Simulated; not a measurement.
**K2Se: what changed settings do**

All trials start from this input:

```yaml
crystal:
  lattice:
    - [0.0, 3.838, 3.838]
    - [3.838, 0.0, 3.838]
    - [3.838, 3.838, 0.0]
  atoms:
    - { symbol: K, position: [0.25, 0.25, 0.25] }
    - { symbol: K, position: [0.75, 0.75, 0.75] }
    - { symbol: Se, position: [0.0, 0.0, 0.0] }
basis:
  ecutwfc: 420
kpoints:
  mp_grid: { grid: [4, 4, 4] }
hamiltonian:
  xc: pbe
scf:
  occupations: { method: gaussian, width: 0.1 }
output:
  forces: true
  stress: true
  eigenvalues: true
```

Command:

```bash
dft run input.yaml --threads 1 --pin off --max-ram 1331MiB --backend cpu --events-out ev --progress --plain --runs-dir out
```

The run converges in 6 SCF iterations on 8 irreducible k-points: pressure 0.46 GPa, gap on the sampled k-points 2.15 eV.

Settings here are deliberately varied, not converged. Each trial's input is given as a difference from the reference's; energies are extrapolated to zero smearing where there is one, and pressure is positive in compression. Charged cells sit in a uniform background, and their pressures hang on that convention.

Trial 1:

```diff
+total_charge: -2
 scf:
+  n_extra_bands: 5
+  mixing: { beta: 0.37, preconditioner: ldos }
+  max_iter: 99
```

The run converges in 9 SCF iterations on 8 irreducible k-points: pressure -4.96 GPa (with the neutralising background of the charged cell).

Trial 2 (strained):

```diff
 crystal:
   lattice:
-    - [0.0, 3.838, 3.838]
-    - [3.838, 0.0, 3.838]
-    - [3.838, 3.838, 0.0]
+    - [-0.0175200578, 3.8561549734, 3.7822505416]
+    - [3.8097647524, -0.0086725473, 3.7734030311]
+    - [3.8020418001, 3.8395845107, -0.000949595]
 scf:
-  occupations: { method: gaussian, width: 0.1 }
+  occupations: { method: fixed }
```

The run converges in 6 SCF iterations on 36 irreducible k-points: energy 3.14 meV per atom above the reference, pressure 0.80 GPa, largest force 0.012 eV/Å, gap on the sampled k-points 2.17 eV.

Trial 3:

```diff
 basis:
-  ecutwfc: 420
+  ecutwfc: "11 Ha"
 hamiltonian:
-  xc: pbe
+  xc: r2scan
 scf:
-  occupations: { method: gaussian, width: 0.1 }
+  occupations: { method: tetrahedron_uncorrected }
+accuracy: medium
```

The run converges in 6 SCF iterations on 8 irreducible k-points: pressure 0.04 GPa (unreliable at so low a cutoff), gap on the sampled k-points 2.55 eV. It warns that the printed bands weren't solved further after the SCF; that the cutoff lies under the recommended one, 500 eV for these potentials.

Trial 4:

```diff
 scf:
+  algorithm: damped
+  max_iter: 60
```

The program refuses the input:

```text
Error: YAML parse error: error: line 18 column 14: unknown variant `damped`, expected one of auto, density_mixing, direct_min
```

Next try, with these keys changed back:

```diff
 scf:
-  algorithm: damped
```

The run converges in 6 SCF iterations on 8 irreducible k-points: the reference's energy to 0.01 meV per atom, pressure 0.46 GPa, gap on the sampled k-points 2.15 eV.

Trial 5 (origin moved):

```diff
 crystal:
   atoms:
-    - { symbol: K, position: [0.25, 0.25, 0.25] }
-    - { symbol: K, position: [0.75, 0.75, 0.75] }
-    - { symbol: Se, position: [0.0, 0.0, 0.0] }
+    - { symbol: K, position: [0.577, 0.711, 0.39] }
+    - { symbol: K, position: [1.077, 1.211, 0.89] }
+    - { symbol: Se, position: [0.327, 0.461, 0.14] }
 basis:
-  ecutwfc: 420
+  ecutwfc: "17 Ry"
 hamiltonian:
-  xc: pbe
+  xc: lda
+relax:
+  adjacent_minimum: "off"
+  f_tol: 0.02
+  max_steps: 30
```

The relaxation ends after 1 step and 7 SCF iterations, 0.00 meV per atom in free energy under its start, at 37.69 Å³/atom: pressure -1.41 GPa (unreliable at so low a cutoff), gap on the sampled k-points 1.89 eV. It warns that the cutoff lies under the recommended one, 420 eV for these potentials; that the SCF threshold is loose for the stress.

Trial 6:

```diff
 basis:
-  ecutwfc: 420
+  ecutwfc: 160
 kpoints:
-  mp_grid: { grid: [4, 4, 4] }
+  mp_grid: { grid: [2, 2, 2] }
 hamiltonian:
+  pseudopotentials: { kind: nc }
 scf:
-  occupations: { method: gaussian, width: 0.1 }
+  occupations: { method: gaussian, width: "0.02 Ry" }
+  mixing: { ndim: 2, globalisation: backtrack }
+  convergence: { dr2_threshold: "1e-11 eV" }
+  max_iter: 54
```

The run converges in 18 SCF iterations on 3 irreducible k-points: pressure -5.87 GPa (unreliable at so low a cutoff). It warns that the cutoff lies under the recommended one, 1170 eV for these potentials.

Trial 7:

```diff
 basis:
-  ecutwfc: 420
+  ecutwfc: 450
 scf:
+  n_extra_bands: 8
```

The run converges in 7 SCF iterations on 8 irreducible k-points: energy 0.06 meV per atom below the reference, pressure 0.46 GPa, gap on the sampled k-points 2.15 eV.

Trial 8:

```diff
 hamiltonian:
-  xc: pbe
+  xc: revpbe
 scf:
+  max_iter: 60
+relax:
+  adjacent_minimum: "off"
+  f_tol: 0.02
+md:
+  timestep: 0.5
+  n_steps: 3
+  ensemble: nvt_nose_hoover
+  temperature: 1200
+  initial_velocities: maxwell_boltzmann
+  seed: 57
```

The program refuses the input:

```text
Error: YAML parse error: relax, md: an input makes one kind of run: give each of these sections an input of its own (the manual's quickstart, § A run on a saved structure, says how one follows another)
```

Next try, with these keys changed back:

```diff
-relax:
-  adjacent_minimum: "off"
-  f_tol: 0.02
-md:
-  timestep: 0.5
-  n_steps: 3
-  ensemble: nvt_nose_hoover
-  temperature: 1200
-  initial_velocities: maxwell_boltzmann
-  seed: 57
```

The run converges in 6 SCF iterations on 8 irreducible k-points: pressure 1.33 GPa, gap on the sampled k-points 2.37 eV.

Wall-clock times with 3 atoms in the input, where recorded: LDA relaxation, 2.4 s; revPBE single point, 3.1 s; PBE single point (6 runs), 1.2 to 9 s each; r2SCAN single point, 4.9 s. They ran on one thread (processor not recorded). The times give a sense of scale, and aren't a controlled comparison. The program was a development build.
